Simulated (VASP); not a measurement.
**TlAgTe2 in VASP: the effect of strain**

The system is TlAgTe2.

```
Tl Te Ag
1.0
    -1.88160    1.88160    7.61000
     1.88160   -1.88160    7.61000
     1.88160    1.88160   -7.61000
Tl Te Ag
1 2 1
Direct
  0.00000 0.00000 0.00000
  0.63100 0.63100 0.00000
  0.36900 0.36900 0.00000
  0.75000 0.25000 0.50000
```

The cell isn't the ideal one: strain = -0.04.

Alike in all runs:

- Program: VASP 6.6.1
- Task: single point
- Functional: PBE
- Potentials or basis: VASP PAW PBE potentials, release 64 (Tl_d, Te, Ag)
- Cutoff: 520 eV
- k mesh: 7 × 7 × 7
- Occupations: fermi-dirac, width 0.05 eV
- Spin: no spin polarisation
- Strain kind: biaxial_xy
- Further INCAR settings: ALGO = Normal; EDIFF = 1e-06; NBANDS = 26

Q: One run gave: pressure 1.7 GPa; largest force 0.22 eV/Å. Which strain did it use?
A. 0.04
B. -0.02
C. 0.02
D. -0.04
E. 0

A: C.

```tsv
strain	pressure (GPa)	largest force (eV/Å)
-0.04	8.1	0.78
-0.02	5.5	0.57
-0.01	4.4	0.48
0	3.4	0.38
0.01	2.5	0.30
0.02	1.7	0.22
0.04	0.2	0.08
```

Cost: 7 timed runs behind this (PBE single point; inputs of 4 atoms) took 3.6 to 5.7 min of wall time each (median 4.1 min), on one MPI rank of Intel Xeon Platinum 8488C (Sapphire Rapids). Launch command: `mpirun -np 1 vasp_std > vasp.out`. The hosts were shared with other jobs, which can slow a run.
